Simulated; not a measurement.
# ScCuS2: relaxation and properties, part 4 of 4

This session takes ScCuS2 and sets out to find the equilibrium cell, compute bands, density of states and charges and locate the band edges and the effective masses.

DFT r2SCAN, scalar-relativistic, plane waves, PAW.

### 5 Variant: symmetry.detect false, dr2_threshold 1.0e-08

input.yaml

```yaml
crystal:
  lattice:
    - [3.7337515508, 0.0, 0.0]
    - [-1.8668757754, 3.2335236945, 0.0]
    - [0.0, 0.0, 5.9978729754]
  atoms:
    - { symbol: Sc, position: [0.0, 0.0, 0.0022806045] }
    - { symbol: Cu, position: [0.3333333333, 0.6666666667, 0.4012137834] }
    - { symbol: S, position: [0.3333333333, 0.6666666667, 0.7779600482] }
    - { symbol: S, position: [0.6666666667, 0.3333333333, 0.2613455639] }
  symmetry: { detect: false }
basis:
  ecutwfc: 500
kpoints:
  mp_grid: { grid: [9, 9, 6] }
hamiltonian:
  xc: r2scan
scf:
  occupations: { method: gaussian, width: 0.02 }
  convergence: { dr2_threshold: 1.0e-08 }
output:
  forces: true
  eigenvalues: true
  stress: true
```

Run with:

```bash
$ dft run input.yaml --threads 1 --pin off --max-ram 2560MiB --backend cpu --events-out ev --progress --plain --runs-dir out
```

What it wrote:

```text
Warning: output.stress: scf.convergence.dr2_threshold = 1e-8 eV is looser than the 4e-10 eV advised for a printed stress (1e-10 eV for each atom of the cell: 4). What an SCF threshold leaves in a stress goes as its square root, and in the free energy as the threshold itself, and one threshold admits the most on a small cell: of the crystals measured, under no hybrid functional and no lock of the moments, on runs that ended without the residual-converged pass, on stresses that held no estimate of that error, the worst erred by over 100 MPa in a component at 1e-7 eV an atom and by under 5 at 1e-10. Set scf.convergence.dr2_threshold to 4e-10 eV or tighter. The threshold is an SCF's pass mark: one that does not reach it within its budget of iterations ends unconverged, or closes short of it on a stop that the run arms, and scf.convergence.dr2_threshold's page says what that costs each kind of run
Warning: RAYON_NUM_THREADS=1 ignored (pool sized by the plan → 1); use --threads N
Engine: dft, aarch64-unknown-linux-gnu
Pseudopotentials: kind: paw
Pseudopotential: Sc, paw, valence charge 11, recommended cutoff 500 eV (meta_gga), Sc.paw
Pseudopotential: Cu, paw, valence charge 19, recommended cutoff 500 eV (meta_gga), Cu.paw
Pseudopotential: S, paw, valence charge 6, recommended cutoff 500 eV (meta_gga), S.paw
Functional definition: r2SCAN
  parameter k0 = 0.174
  parameter k1 = 0.065
  parameter a1 = 4.9479
  exchange = r2scan_x(k0 = k0, k1 = k1, a1 = a1)
  correlation = r2scan_c
Crystal: 4 atoms, lattice volume = 72.413 Å³
Basis set: ecut = 500 eV, 1809 PW (Γ), exchange–correlation on 120×120×180 points (64 copies of the dense FFT grid, shifted against one another)
Bands: 26, of which v1, the nominal top of the filled ones, is band 21 counted from 1 (20 counted from 0)
Symmetry: 1 space group operations
k-points: 244 of 486 (time reversal used)
Non-local potential: Sc, projectors of the file, l = 0: 3, l = 1: 2, l = 2: 3, l = 3: 1
Non-local potential: Cu, projectors of the file, l = 0: 3, l = 1: 2, l = 2: 3, l = 3: 1
Non-local potential: S, projectors of the file, l = 0: 2, l = 1: 2, l = 2: 2
PAW form: soft (Blöchl's): semilocal exchange-correlation on the pseudo side does not see the compensation charge
PAW frozen core: Sc, regenerated for the run's functional (the file was generated under x = pbe(κ = 0.804, μ = 0.2195149727645171), c = pbe(β = 0.06672455060314922))
PAW frozen core: Cu, regenerated for the run's functional (the file was generated under x = pbe(κ = 0.804, μ = 0.2195149727645171), c = pbe(β = 0.06672455060314922))
PAW frozen core: S, regenerated for the run's functional (the file was generated under x = pbe(κ = 0.804, μ = 0.2195149727645171), c = pbe(β = 0.06672455060314922))
PAW one-centre angular grid: Sc, 590 points (default); XC on 160 Gauss nodes
PAW one-centre angular grid: Cu, 590 points (default); XC on 160 Gauss nodes
PAW one-centre angular grid: S, 302 points (default); XC on 160 Gauss nodes
Initial density: superposition of atomic densities (neutral atoms: chi_scale 0, normalization atom), corrected by the library's trained network
Initial wavefunctions: pseudopotential atomic-orbital guess
Functional: x = r2scan, c = r2scan; τ floored in thin density (d = 2e-4 eV/Å³)
SCF iter   1: F=—  HF=-10589.462969 eV  |F-HF|=—  |Δ(HF+E_count)|=         —  Δρ=2.61e-2  dr2=4.46e-1  dr2_τ=2.05e-2  ethr=1.77e-3  ⟨swp⟩=6.0  Hψ=27048  notcnv=0
preconditioner: auto → Resta (q_TF=auto, 2.492 Å⁻¹)  ε∞=8.9  [insulator: Δε(μ)=1.457 eV  Ē_g=7.894 eV  σ=0.020 eV  W_gap=1.00  n_scr=22 (ndim 8)  ℏωp=22.3 eV  f_vac=0.026  D(μ)=0.00/eV (n_scr^D=0)  ε∞_Penn≈8.9]
SCF iter   2: F=—  HF=-10589.501955 eV  |F-HF|=—  |Δ(HF+E_count)|=   3.90e-2  Δρ=2.04e-2  dr2=1.78e-1  dr2_τ=3.69e-3  ethr=1.06e-3  ⟨swp⟩=2.2  Hψ=12089  notcnv=0  defer=244
SCF iter   3: F=—  HF=-10589.457493 eV  |F-HF|=—  |Δ(HF+E_count)|=   4.45e-2  Δρ=6.91e-3  dr2=3.49e-2  dr2_τ=2.17e-4  ethr=4.25e-4  ⟨swp⟩=2.0  Hψ=9558  notcnv=0
automatic band count: iteration 3 solves 25 bands in place of 26: the levels show a gap, and the empty bands left out lie too high to hold charge; the band table lists the bands solved (type scf.n_extra_bands for more)
SCF iter   4: F=—  HF=-10589.453119 eV  |F-HF|=—  |Δ(HF+E_count)|=   4.37e-3  Δρ=1.34e-3  dr2=8.29e-4  dr2_τ=7.63e-5  ethr=8.31e-5  ⟨swp⟩=2.0  Hψ=9030  notcnv=0
SCF iter   5: F=—  HF=-10589.453470 eV  |F-HF|=—  |Δ(HF+E_count)|=   3.51e-4  Δρ=5.76e-4  dr2=2.84e-4  dr2_τ=6.94e-6  ethr=1.97e-6  ⟨swp⟩=2.0  Hψ=9754  notcnv=0
SCF iter   6: F=—  HF=-10589.453526 eV  |F-HF|=—  |Δ(HF+E_count)|=   5.54e-5  Δρ=3.96e-4  dr2=1.36e-4  dr2_τ=4.84e-6  ethr=6.75e-7  ⟨swp⟩=2.0  Hψ=9252  notcnv=0
SCF iter   7: F=—  HF=-10589.453506 eV  |F-HF|=—  |Δ(HF+E_count)|=   1.94e-5  Δρ=5.46e-5  dr2=4.64e-6  dr2_τ=5.57e-8  ethr=3.24e-7  ⟨swp⟩=2.0  Hψ=7090  notcnv=0
SCF iter   8: F=—  HF=-10589.453501 eV  |F-HF|=—  |Δ(HF+E_count)|=   5.39e-6  Δρ=1.34e-5  dr2=3.07e-7  dr2_τ=9.45e-9  ethr=1.11e-8  ⟨swp⟩=2.3  Hψ=9626  notcnv=0
SCF iter   9: F=—  HF=-10589.453501 eV  |F-HF|=—  |Δ(HF+E_count)|=   2.17e-8  Δρ=1.30e-5  dr2=1.43e-7  dr2_τ=1.46e-9  ethr=7.31e-10  ⟨swp⟩=2.0  Hψ=9022  notcnv=0
SCF iter  10: F=-10589.453501 eV  HF=-10589.453501 eV  |F-HF|=6.04e-10  |Δ(HF+E_count)|=   1.25e-8  Δρ=1.07e-6  dr2=1.35e-9  dr2_τ=3.43e-11  ethr=2.38e-11  ⟨swp⟩=3.4  Hψ=23838  notcnv=0
SCF 1 converged in 10 iterations: F = -10589.453501 eV  dr2 = 1.35e-9
SCF converged after 10 iterations
Free energy (F): -10589.453501 eV
Harris-Foulkes:  -10589.453501 eV  (|F-HF|=6.04e-10)
Internal energy: -10589.453501 eV  (E = F + TS)
E sigma→0 (E₀):  -10589.453501 eV
Fermi energy:    9.791593 eV
--- Per-component energies (eV) ---
  E_band       = -677.451914
  E_kinetic    = 777.942787
  E_local      = -6949.309740  (includes V_loc(G=0)·N_el)
  E_nonlocal   = 539.189517
  E_hartree    = 3010.028769
  E_xc         = -369.619461
  E_vxc        = -457.690020  (∫ρ·V_xc dr)
  E_paw        = -3867.419401  (= ΣΔE_a)
  E_vpaw       = -634.471469  (= ΣTr[D̂ρ^β])
  E_aug_tail   = 0.000153  (compensation charges beyond the density's cutoff)
  E_vtau       = 26.827193  (kinetic-family band-sum trace: ∫τ·v_τ [+ j·A + Jᵃ·Aᵃ] dr)
  E_ewald      = -3729.506991
  E_core_change = -0.759133  (= ΣΔE_core)
  E_smearing   = -0.000000  (= −TS)
  E_closure    = -0.000000  (closes the sum)
  Σ components = -10589.453501   (vs F -10589.453501, Δ=0.00e0)
--- Forces (eV/Å), atoms counted from 1 ---
  atom   1  Sc     0.00000001    -0.00000039    -0.00076092
  atom   2  Cu    -0.00000000    -0.00000002    -0.00095408
  atom   3  S     -0.00000000     0.00000031     0.00302716
  atom   4  S     -0.00000000     0.00000008    -0.00132292
  max |Σ_I F_I| component: 1.08e-5 eV/Å
--- Stress (GPa, compression-positive) ---
       -0.003557       0.000000       0.000000
        0.000000      -0.003555      -0.000001
        0.000000       0.000000       0.002072
  P = ⅓ Tr σ = -0.0017 GPa (-0.017 kbar)
--- Band table (eV; the first three rows and the last of 244) ---
  k-point 0: bands = ["-106.5561", "-62.4152", "-62.4029", "-62.4029", "-42.7980", "-20.4658", "-20.3808", "-20.3808", "-5.5863", "-3.8806", "3.1837", "4.7301", "4.7301", "5.7562", "6.5406", "6.5406", "7.0949", "7.0949", "9.0861", "9.2355", "9.2355", "10.9770", "10.9770", "11.0993", "12.2658"]
  k-point 1: bands = ["-106.5561", "-62.4152", "-62.4029", "-62.4029", "-42.7980", "-20.4658", "-20.3808", "-20.3808", "-5.5437", "-3.9561", "3.3504", "4.7214", "4.7214", "5.6808", "6.5449", "6.5449", "7.1501", "7.1501", "8.7461", "9.1208", "9.1208", "10.9574", "10.9574", "11.2081", "12.5685"]
  k-point 2: bands = ["-106.5561", "-62.4152", "-62.4029", "-62.4029", "-42.7981", "-20.4660", "-20.3809", "-20.3809", "-5.4463", "-4.1171", "3.7541", "4.7045", "4.7045", "5.4501", "6.5498", "6.5498", "7.2827", "7.2827", "8.2288", "8.8812", "8.8812", "10.9286", "10.9286", "11.3082", "13.1293"]
  k-point 243: bands = ["-106.5561", "-62.4152", "-62.4034", "-62.4031", "-42.7907", "-20.4742", "-20.4429", "-20.4087", "-4.7081", "-3.7042", "3.0802", "4.4632", "4.6637", "5.1698", "5.5029", "6.3962", "6.9120", "7.1820", "7.3595", "7.6432", "8.1173", "10.9092", "11.6922", "12.1194", "12.7698"]
```

Wall time 95 s (1 thread of Arm Neoverse V2, shared host); peak memory 0.79 GiB.

| run | ending | energy change | pressure (GPa) | gap (eV) | force (eV/Å) | cycles | time |
| --- | --- | --- | --- | --- | --- | --- | --- |
| step 4 | converged | 0 | 0.0 | 1.11 | 0.00 | 9 | 2.3 min |
| variant | converged | 0.0 meV/atom | 0.0 | 1.11 | 0.00 | 10 | 95 s |

The changed use of symmetry and convergence setting doesn't alter the result here (within 0.5 meV/atom).

### 6 Band edges anywhere in the zone

input.yaml

```yaml
crystal:
  lattice:
    - [3.7337515509, 0.0, 0.0]
    - [-1.8668757754, 3.2335236945, 0.0]
    - [0.0, 0.0, 5.9978729754]
  atoms:
    - { symbol: Sc, position: [0.0, 0.0, 0.0022806045] }
    - { symbol: Cu, position: [0.3333333333, 0.6666666667, 0.4012137834] }
    - { symbol: S, position: [0.3333333333, 0.6666666667, 0.7779600482] }
    - { symbol: S, position: [0.6666666667, 0.3333333333, 0.2613455639] }
basis:
  ecutwfc: 500
kpoints:
  mp_grid: { grid: [9, 9, 6] }
  band_path: { path: [VBM, CBM], npoints: 2 }
hamiltonian:
  xc: r2scan
scf:
  occupations: { method: gaussian, width: 0.02 }
output:
  forces: false
  stress: false
  eigenvalues: true
checkpoint:
  read: start.run
  write: ck
  compress: false
  write_wavefunctions: false
  write_every: 100000
```

Run with:

```bash
$ dft run input.yaml --threads 1 --pin off --max-ram 2560MiB --backend cpu --events-out ev --progress --plain --runs-dir out
```

What it wrote, cut to the lines that bear on the results:

```text
Warning: RAYON_NUM_THREADS=1 ignored (pool sized by the plan → 1); use --threads N
[...]
[... 5 set-up lines as earlier in the session ...]
[...]
NSCF: frozen V_eff on 34 k-points
NSCF: frozen V_eff on 34 k-points
NSCF: frozen V_eff on 34 k-points
NSCF: frozen V_eff on 34 k-points
NSCF: frozen V_eff on 26 k-points
NSCF: frozen V_eff on 11 k-points
NSCF: frozen V_eff on 11 k-points
NSCF: frozen V_eff on 11 k-points
NSCF: frozen V_eff on 11 k-points
NSCF: frozen V_eff on 3 k-points
SCF converged after 3 iterations
Free energy (F): -10589.453501 eV
[...]
E sigma→0 (E₀):  -10589.453501 eV
Fermi energy:    9.791628 eV
[...]
--- Band table (eV; the first three rows and the last of 62) ---
[...]
```

Wall time 49 s (1 thread of Arm Neoverse V2, shared host); peak memory 0.51 GiB.

start.run is the saved state of the run that this one goes on from.

### 7 Levels beside the edges

Changes to input.yaml since step 6:

```diff
@@ -14,3 +14,2 @@
   mp_grid: { grid: [9, 9, 6] }
-  band_path: { path: [VBM, CBM], npoints: 2 }
 hamiltonian:
@@ -23,2 +22,35 @@
   eigenvalues: true
+  eigenstates:
+    kpoints:
+      - [0.0, 0.0, 0.0]
+      - [0.0118849, -0.00594245, 0.0]
+      - [-0.0118849, 0.00594245, 0.0]
+      - [0.0, 0.010292626, 0.0]
+      - [0.0, -0.010292626, 0.0]
+      - [0.0, 0.0, 0.019091823]
+      - [0.0, 0.0, -0.019091823]
+      - [0.008403894, 0.003076039, 0.0]
+      - [-0.008403894, -0.003076039, 0.0]
+      - [0.008403894, -0.004201947, 0.013499957]
+      - [-0.008403894, 0.004201947, -0.013499957]
+      - [0.0, 0.007277985, 0.013499957]
+      - [0.0, -0.007277985, -0.013499957]
+      - [0.00686175, 0.002511575, 0.011022669]
+      - [-0.00686175, -0.002511575, -0.011022669]
+      - [0.0, 0.5, 0.5]
+      - [0.0118849, 0.49405755, 0.5]
+      - [-0.0118849, 0.50594245, 0.5]
+      - [0.0, 0.510292626, 0.5]
+      - [0.0, 0.489707374, 0.5]
+      - [0.0, 0.5, 0.519091823]
+      - [0.0, 0.5, 0.480908177]
+      - [0.008403894, 0.503076039, 0.5]
+      - [-0.008403894, 0.496923961, 0.5]
+      - [0.008403894, 0.495798053, 0.513499957]
+      - [-0.008403894, 0.504201947, 0.486500043]
+      - [0.0, 0.507277985, 0.513499957]
+      - [0.0, 0.492722015, 0.486500043]
+      - [0.00686175, 0.502511575, 0.511022669]
+      - [-0.00686175, 0.497488425, 0.488977331]
+    e_range: [-2.583357, 2.583357]
 checkpoint:
```

Run with:

```bash
$ dft run input.yaml --threads 1 --pin off --max-ram 2560MiB --backend cpu --events-out ev --progress --plain --runs-dir out
```

What it wrote, cut to the lines that bear on the results:

```text
[...]
NSCF: frozen V_eff on 30 k-points
SCF converged after 3 iterations
Free energy (F): -10589.453501 eV
[...]
E sigma→0 (E₀):  -10589.453501 eV
Fermi energy:    9.791628 eV
[...]
--- Band table (eV; the first three rows and the last of 62) ---
[...]
```

Wall time 26 s (1 thread of Arm Neoverse V2, shared host); peak memory 0.51 GiB.

The search puts the valence top at k = (0.000, 0.000, 0.000) and the conduction bottom at (0.000, 0.500, 0.500), 1.08 eV apart.

Effective masses from the curvature, by central differences over 0.02 1/Å, in electron masses along Cartesian directions (n/a: flat, of the wrong sign, or not an extremum):

```
 carrier  band     x     y     z  [110]  [101]  [011]  [111]
    hole    21  0.58  0.58  0.93   0.58   1.09   0.80   1.10
    hole    20  0.36  0.36  0.93   0.36   0.41   0.48   0.36
electron    22  0.50  1.47  0.81   0.75   0.62   0.64   0.59
```

### 8 Outcome

The summary covers parts 1 to 4. Changes of volume or cell count from the first structure of part 1.

| quantity | value |
| --- | --- |
| relaxed cell | a = 3.734 Å, b = 3.734 Å, c = 5.998 Å, α = 90.00°, β = 90.00°, γ = 120.00° |
| space group (0.01 Å) | P3m1 (No. 156) |
| volume | 18.10 Å³/atom |
| gap | 1.08 eV, indirect on the path |
| Bader charges | Sc +1.84, Cu +0.55, S -1.20 to -1.19 e |
| gap over the zone | 1.08 eV, indirect |
| valence top, conduction bottom (fractional k) | (0.000, 0.000, 0.000), (0.000, 0.500, 0.500) |
| hole masses | 0.36 to 1.10 m0 along the directions sampled |
| electron masses | 0.50 to 1.47 m0 along the directions sampled |
| step 5, run with symmetry.detect false, dr2_threshold 1.0e-08 (against step 4) | 0.0 meV/atom |

**Reading.** Relaxation lowered the volume by 1.6 %. The shape changed too: the edges of the input's cell moved by +0.0, +0.0, -1.6 %. The gap is 1.08 eV, with the valence top at Γ and the conduction bottom at L on the path. Of the projected weight, the top eV of the valence band is Cu 3d (52 %) and S 3p (40 %), and the lowest eV of the conduction band Sc 3d (84 %). Bader charges reach 1.8 e, yet ELF peaks on the S–Sc line (0.90): the bond is polar, with a covalent part. The curvatures give 0.50 to 1.47 m0 for electrons and 0.36 to 1.10 m0 for holes. These cover the sampled directions only.
